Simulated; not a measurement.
Simulated. Plane-wave DFT: natural occupations of the f shells on orthogonalised atomic orbitals at the end of the run, rising, by spin; atoms or cell relaxed as the task says.

```
cell
1.0
     5.1599    5.1599    5.1599
    -5.1599    5.1599   -5.1599
    -5.1599   -5.1599    5.1599
Ce Sr O
1 15 16
Direct
  0.4993 0.0008 0.0002
  0.5000 0.7496 0.2511
  0.7508 0.7496 0.0002
  0.5000 0.5004 0.5002
  0.7508 0.5021 0.2511
  0.0000 0.5004 0.0002
  0.5000 0.2513 0.7494
  0.7508 0.2513 0.5019
  0.0017 0.2513 0.2511
  0.2491 0.2513 0.0002
  0.7508 0.0004 0.7494
  0.0000 0.0004 0.5002
  0.2491 0.0004 0.2511
  0.9983 0.7496 0.7494
  0.2491 0.7496 0.4985
  0.2491 0.4987 0.7494
  0.4987 0.7606 0.7613
  0.5000 0.5004 0.0002
  0.7500 0.5004 0.7502
  0.5014 0.2432 0.2408
  0.7396 0.2396 0.0005
  0.0000 0.2504 0.7502
  0.5000 0.0004 0.5002
  0.7390 0.9995 0.2394
  0.0000 0.0004 0.0002
  0.2602 0.0013 0.7597
  0.7500 0.7504 0.5002
  0.9999 0.7504 0.2502
  0.2611 0.7624 0.0020
  0.0000 0.5004 0.5002
  0.2500 0.5005 0.2502
  0.2500 0.2504 0.5002
```

Starting moments (μB): Ce 1; others 0.

| quantity | value |
| --- | --- |
| cell charge | 1 e |
| spin | collinear |
| scf start | searched state |
| lower state search | off |
| functional | r2SCAN |
| wave cutoff | 500 eV |
| k mesh | 2, 2, 2 |
| k shift | 0.5, 0.5, 0.5 mesh steps |
| gaussian smearing | 0.02 eV |
| task | relax atoms |

Q: How are the f shells occupied at the end?

A: 

| shell atom | shell element | shell spin | shell occupation 1 (e) | shell occupation 2 (e) | shell occupation 3 (e) | shell occupation 4 (e) | shell occupation 5 (e) | shell occupation 6 (e) | shell occupation 7 (e) |
| --- | --- | --- | --- | --- | --- | --- | --- | --- | --- |
| 1 | Ce | up | 0.01 | 0.01 | 0.01 | 0.04 | 0.04 | 0.04 | 0.98 |
| 1 | Ce | down | 0 | 0.01 | 0.01 | 0.01 | 0.03 | 0.03 | 0.03 |

Caveats: 4f shell without a U, which puts 4f levels too near the Fermi level; occupations loosely converged; open f or d shells may hold a state above the lowest; the supercell is small; a known weakness of the program can leave open 4f or 5f shells on a higher state.

Run times: 5 timed runs behind this needed 1.2 s to 2.1 min of wall time each (median 7.2 s), on 8 threads of Arm Neoverse V2. Of these: r2SCAN cell relaxation (2 atoms), 1.9 s; r2SCAN single point (32 atoms), 7.2 s; r2SCAN phonon run, 17 s; r2SCAN relaxation (32 atoms), 2.1 min. Launch command: `dft run input.yaml --threads 8 --pin off --max-ram 14336MiB --backend cpu --events-out ev --progress --plain --runs-dir out`. This isn't a like-for-like benchmark. The hosts were shared with other jobs. The program was a development build.
